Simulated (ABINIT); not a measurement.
# Ag (Im-3m) in ABINIT: notebook

One crystal, Ag, is run at these levels: LDA, PBEsol, BLYP, AM05; tasks: equation of state.

All numbers are computed with ABINIT 10.8.3 (patched build); they aren't measurements. Logs are shortened: lines on timing, memory, paths and dates and some standing lists are left out, and cuts for length are marked. The log counts tension as positive stress, the text compression.

### Step 1. The crystal as given

Symmetry: Im-3m, No. 229, cubic system. Conventional cell: a = 3.311 Å, b = 3.311 Å, c = 3.311 Å, α = 90.00°, β = 90.00°, γ = 90.00°. Ag (site symmetry m-3m) is surrounded by 8 Ag at 2.87 Å.

This isn't the form of Ag at room conditions, which is fcc.

### Step 2. Equation of state, LDA

File run.abi:

```
ndtset 7
getwfk -1
scalecart1 3*0.9795861087
scalecart2 3*0.9864848297
scalecart3 3*0.9932883884
scalecart4 3*1.0000000000
scalecart5 3*1.0066227096
scalecart6 3*1.0131594038
scalecart7 3*1.0196128224

pp_dirpath "./"
pseudos "Ag.GGA_PBE-JTH.xml"

acell 5.4191238562 5.4191238562 5.4191238562
rprim
    -0.5773502692     0.5773502692     0.5773502692
     0.5773502692    -0.5773502692     0.5773502692
     0.5773502692     0.5773502692    -0.5773502692
ntypat 1
znucl 47
natom 1
typat 1
xred
     0.0000000000     0.0000000000     0.0000000000

ecut 20.0
pawecutdg 40.0

kptopt 1
ngkpt 11 11 11
nshiftk 1
shiftk 0.0 0.0 0.0

ixc 7

nband 10
occopt 3
tsmear 0.00183747

nstep 100
tolvrs 1.0e-9

iomode 3
prtwf 1
prtden 0
prteig 0
prtebands 0
enunit 1
```

Potentials or basis: JTH PAW PBE v2.0.

On the command line:

```sh
$ abinit run.abi > log 2>&1
```

run.abo:

```text
.Version 10.8.3 of ABINIT
 DATASET    1 : space group Im -3 m (#229); Bravais cI (body-center cubic)
================================================================================
 Values of the parameters that define the memory need for DATASET  1.
     intxc =       0    ionmov =       0      iscf =      17    lmnmax =      18
     lnmax =       6     mgfft =      24  mpssoang =       3    mqgrid =    3001
     natom =       1  nloc_mem =       2    nspden =       1   nspinor =       1
    nsppol =       1      nsym =      48    n1xccc =       1    ntypat =       1
    occopt =       3   xclevel =       1
       mpw =         499          nfft =       13824          nkpt =          56
 PAW method is used; the additional fine FFT grid is defined by:
   mgfftf=        32    nfftf =     32768
================================================================================
================================================================================
[... 71 lines left out ...]
 DATASET    7 : space group Im -3 m (#229); Bravais cI (body-center cubic)
================================================================================
 Values of the parameters that define the memory need for DATASET  7.
     intxc =       0    ionmov =       0      iscf =      17    lmnmax =      18
     lnmax =       6     mgfft =      24  mpssoang =       3    mqgrid =    3001
     natom =       1  nloc_mem =       2    nspden =       1   nspinor =       1
    nsppol =       1      nsym =      48    n1xccc =       1    ntypat =       1
    occopt =       3   xclevel =       1
       mpw =         571          nfft =       13824          nkpt =          56
 PAW method is used; the additional fine FFT grid is defined by:
   mgfftf=        32    nfftf =     32768
================================================================================
================================================================================

--------------------------------------------------------------------------------
------------- Echo of variables that govern the present computation ------------
--------------------------------------------------------------------------------
 -outvars: echo values of preprocessed input variables --------
            acell      5.4191238562E+00  5.4191238562E+00  5.4191238562E+00 Bohr
              amu      1.07868200E+02
             ecut      2.00000000E+01 Hartree
           enunit           1
           getwfk          -1
                       outvar_i_n : Printing only first  50 k-points.
              ixc           7
           jdtset        1    2    3    4    5    6    7
                       outvar_i_n : Printing only first  50 k-points.
         kptrlatt       11    0    0      0   11    0      0    0   11
          kptrlen1     5.83934830E+01
          kptrlen2     5.88047182E+01
          kptrlen3     5.92102808E+01
          kptrlen4     5.96103624E+01
          kptrlen5     6.00051445E+01
          kptrlen6     6.03947992E+01
          kptrlen7     6.07794899E+01
            natom           1
            nband          10
           ndtset           7
            ngfft          24      24      24
          ngfftdg          32      32      32
             nkpt          56
            nstep         100
             nsym          48
           ntypat           1
                       prtocc : prtvol=0, do not print more k-points.
           occopt           3
        pawecutdg      4.00000000E+01 Hartree
           prtden           0
        prtebands           0
           prteig           0
            rprim1    -5.6556430356E-01  5.6556430356E-01  5.6556430356E-01
                       5.6556430356E-01 -5.6556430356E-01  5.6556430356E-01
                       5.6556430356E-01  5.6556430356E-01 -5.6556430356E-01
            rprim2    -5.6954728199E-01  5.6954728199E-01  5.6954728199E-01
                       5.6954728199E-01 -5.6954728199E-01  5.6954728199E-01
                       5.6954728199E-01  5.6954728199E-01 -5.6954728199E-01
            rprim3    -5.7347531844E-01  5.7347531844E-01  5.7347531844E-01
                       5.7347531844E-01 -5.7347531844E-01  5.7347531844E-01
                       5.7347531844E-01  5.7347531844E-01 -5.7347531844E-01
            rprim4    -5.7735026920E-01  5.7735026920E-01  5.7735026920E-01
                       5.7735026920E-01 -5.7735026920E-01  5.7735026920E-01
                       5.7735026920E-01  5.7735026920E-01 -5.7735026920E-01
            rprim5    -5.8117389237E-01  5.8117389237E-01  5.8117389237E-01
                       5.8117389237E-01 -5.8117389237E-01  5.8117389237E-01
                       5.8117389237E-01  5.8117389237E-01 -5.8117389237E-01
            rprim6    -5.8494785453E-01  5.8494785453E-01  5.8494785453E-01
                       5.8494785453E-01 -5.8494785453E-01  5.8494785453E-01
                       5.8494785453E-01  5.8494785453E-01 -5.8494785453E-01
            rprim7    -5.8867373749E-01  5.8867373749E-01  5.8867373749E-01
                       5.8867373749E-01 -5.8867373749E-01  5.8867373749E-01
                       5.8867373749E-01  5.8867373749E-01 -5.8867373749E-01
          spgroup         229
           tolvrs      1.00000000E-09
           tsmear      1.83747000E-03 Hartree
            typat      1
           useylm           1
                       outvars : Printing only first  50 k-points.
            znucl       47.00000

================================================================================

 chkinp: Checking input parameters for consistency, jdtset=   1.

 chkinp: Checking input parameters for consistency, jdtset=   2.
[... 35 lines left out ...]
 getcut: wavevector=  0.0000  0.0000  0.0000  ngfft=  24  24  24
         ecut(hartree)=     20.000   => boxcut(ratio)=   2.24574

 getcut : COMMENT -
  Note that boxcut > 2.2 ; recall that boxcut=Gcut(box)/Gcut(sphere) = 2
  is sufficient for exact treatment of convolution.
  Such a large boxcut is a waste : you could raise ecut
  e.g. ecut=   25.216735 Hartrees makes boxcut=2

 Fine grid specifications (used for densities):

 getcut: wavevector=  0.0000  0.0000  0.0000  ngfft=  32  32  32
         ecut(hartree)=     40.000   => boxcut(ratio)=   2.11937

--- Pseudopotential description ------------------------------------------------
- pspini: atom type   1  psp file is ./Ag.GGA_PBE-JTH.xml
 Pseudopotential format is: paw10
 basis_size (lnmax)=  6 (lmn_size= 18), orbitals=   0   0   1   1   2   2
 Spheres core radius: rc_sph= 2.51516130
 Shapefunction is BESSEL type: shapef(r,l)=aa(1,l)*jl(q(1,l)*r)+aa(2,l)*jl(q(2,l)*r)
 Radius for shape functions =  2.20290272
 Compensation charge density is not taken into account in XC energy/potential

   4.44827459E+02                                ecore*ucvol(ha*bohr**3)
--------------------------------------------------------------------------------

[... 161 lines left out ...]
 getcut: wavevector=  0.0000  0.0000  0.0000  ngfft=  24  24  24
         ecut(hartree)=     20.000   => boxcut(ratio)=   2.23003

 getcut : COMMENT -
  Note that boxcut > 2.2 ; recall that boxcut=Gcut(box)/Gcut(sphere) = 2
  is sufficient for exact treatment of convolution.
  Such a large boxcut is a waste : you could raise ecut
  e.g. ecut=   24.865275 Hartrees makes boxcut=2

 Fine grid specifications (used for densities):

 getcut: wavevector=  0.0000  0.0000  0.0000  ngfft=  32  32  32
         ecut(hartree)=     40.000   => boxcut(ratio)=   2.10455
--------------------------------------------------------------------------------
[... 162 lines left out ...]
 getcut: wavevector=  0.0000  0.0000  0.0000  ngfft=  24  24  24
         ecut(hartree)=     20.000   => boxcut(ratio)=   2.21476

 getcut : COMMENT -
  Note that boxcut > 2.2 ; recall that boxcut=Gcut(box)/Gcut(sphere) = 2
  is sufficient for exact treatment of convolution.
  Such a large boxcut is a waste : you could raise ecut
  e.g. ecut=   24.525811 Hartrees makes boxcut=2

 Fine grid specifications (used for densities):

 getcut: wavevector=  0.0000  0.0000  0.0000  ngfft=  32  32  32
         ecut(hartree)=     40.000   => boxcut(ratio)=   2.09013
--------------------------------------------------------------------------------
[... 811 lines left out ...]
-Cartesian components of stress tensor (GPa)         [Pressure= -1.4459E+01 GPa]
- sigma(1 1)=  1.44586242E+01  sigma(3 2)=  0.00000000E+00
- sigma(2 2)=  1.44586242E+01  sigma(3 1)=  0.00000000E+00
- sigma(3 3)=  1.44586242E+01  sigma(2 1)=  0.00000000E+00

== END DATASET(S) ==============================================================
================================================================================

 -outvars: echo values of variables after computation  --------
            acell      5.4191238562E+00  5.4191238562E+00  5.4191238562E+00 Bohr
           etotal1    -3.8338491905E+01
           etotal2    -3.8337884214E+01
           etotal3    -3.8337126963E+01
           etotal4    -3.8336241235E+01
           etotal5    -3.8335246309E+01
           etotal6    -3.8334158425E+01
           etotal7    -3.8332991911E+01
            fcart1    -0.0000000000E+00 -0.0000000000E+00 -0.0000000000E+00
            fcart2    -0.0000000000E+00 -0.0000000000E+00 -0.0000000000E+00
            fcart3    -0.0000000000E+00 -0.0000000000E+00 -0.0000000000E+00
            fcart4    -0.0000000000E+00 -0.0000000000E+00 -0.0000000000E+00
            fcart5    -0.0000000000E+00 -0.0000000000E+00 -0.0000000000E+00
            fcart6    -0.0000000000E+00 -0.0000000000E+00 -0.0000000000E+00
            fcart7    -0.0000000000E+00 -0.0000000000E+00 -0.0000000000E+00
            rprim1    -5.6556430356E-01  5.6556430356E-01  5.6556430356E-01
                       5.6556430356E-01 -5.6556430356E-01  5.6556430356E-01
                       5.6556430356E-01  5.6556430356E-01 -5.6556430356E-01
[... 17 lines left out ...]
                       5.8867373749E-01  5.8867373749E-01 -5.8867373749E-01
           strten1     2.1554825484E-04  2.1554825484E-04  2.1554825484E-04
                       0.0000000000E+00  0.0000000000E+00  0.0000000000E+00
           strten2     2.8134017926E-04  2.8134017926E-04  2.8134017926E-04
                       0.0000000000E+00  0.0000000000E+00  0.0000000000E+00
           strten3     3.3784357996E-04  3.3784357996E-04  3.3784357996E-04
                       0.0000000000E+00  0.0000000000E+00  0.0000000000E+00
           strten4     3.8613425146E-04  3.8613425146E-04  3.8613425146E-04
                       0.0000000000E+00  0.0000000000E+00  0.0000000000E+00
           strten5     4.2728697037E-04  4.2728697037E-04  4.2728697037E-04
                       0.0000000000E+00  0.0000000000E+00  0.0000000000E+00
           strten6     4.6213237150E-04  4.6213237150E-04  4.6213237150E-04
                       0.0000000000E+00  0.0000000000E+00  0.0000000000E+00
           strten7     4.9143864670E-04  4.9143864670E-04  4.9143864670E-04
                       0.0000000000E+00  0.0000000000E+00  0.0000000000E+00
 Calculation completed.
```

It took 39 s on 1 thread of Arm Neoverse V1, shared host; peak memory 0.12 GiB.

Results:

- Equilibrium volume: 16.16 Å³/atom (rough: see the caveat)
- Bulk modulus: 135 GPa (rough)

Energy against volume, from the lowest point:
```tsv
volume (Å³/atom)	energy (meV/atom)
17.065	0.00
17.428	16.54
17.791	37.14
18.154	61.24
18.517	88.32
18.880	117.92
19.243	149.66
```

Caveat: pressures at fixed basis lie under the slope of the energies; the minimum lies near or beyond the end of the volumes run; the PAW data sets were made with another functional, which shifts forces and pressure a little.

### Step 3. Equation of state, PBEsol

Changes to run.abi since step 2:

```diff
@@ -27,2 +27,3 @@
 pawecutdg 40.0
+pawxcdev 0
 
@@ -33,3 +34,3 @@
 
-ixc 7
+ixc -116133
```

Potentials or basis: JTH PAW PBE v2.0.

On the command line:

```sh
$ abinit run.abi > log 2>&1
```

Run time: 54 s. Hardware: 1 thread of Arm Neoverse V1, shared host; peak memory 0.13 GiB.

The run converged. Its results:

| Item | Value |
| --- | --- |
| Equilibrium volume | 16.82 Å³/atom (rough: see the caveat) |
| Bulk modulus | 116 GPa (rough) |

Energy against volume, from the lowest point:
| volume (Å³/atom) | energy (meV/atom) |
| --- | --- |
| 17.065 | 0.00 |
| 17.428 | 6.11 |
| 17.791 | 16.66 |
| 18.154 | 31.05 |
| 18.517 | 48.75 |
| 18.880 | 69.31 |
| 19.243 | 92.31 |

Caveat: pressures at fixed basis lie under the slope of the energies; the minimum lies near or beyond the end of the volumes run; the PAW data sets were made with another functional, which shifts forces and pressure a little.

### Step 4. Equation of state, BLYP

Changes to run.abi since step 3:

```diff
@@ -34,3 +34,3 @@
 
-ixc -116133
+ixc -106131
```

On the command line:

```sh
$ abinit run.abi > log 2>&1
```

It took 48 s on 1 thread of Arm Neoverse V1, shared host; peak memory 0.13 GiB.

The run converged. Its results:

* Equilibrium volume: 19.43 Å³/atom (rough: see the caveat)
* Bulk modulus: 69 GPa (rough)

Energy against volume, from the lowest point:
| volume (Å³/atom) | energy (meV/atom) |
| --- | --- |
| 17.065 | 82.59 |
| 17.428 | 56.35 |
| 17.791 | 35.92 |
| 18.154 | 20.67 |
| 18.517 | 9.94 |
| 18.880 | 3.20 |
| 19.243 | 0.00 |

Caveat: pressures at fixed basis lie under the slope of the energies; the minimum lies near or beyond the end of the volumes run; the PAW data sets were made with another functional, which shifts forces and pressure a little.

(Continued in part 2 of 2.)
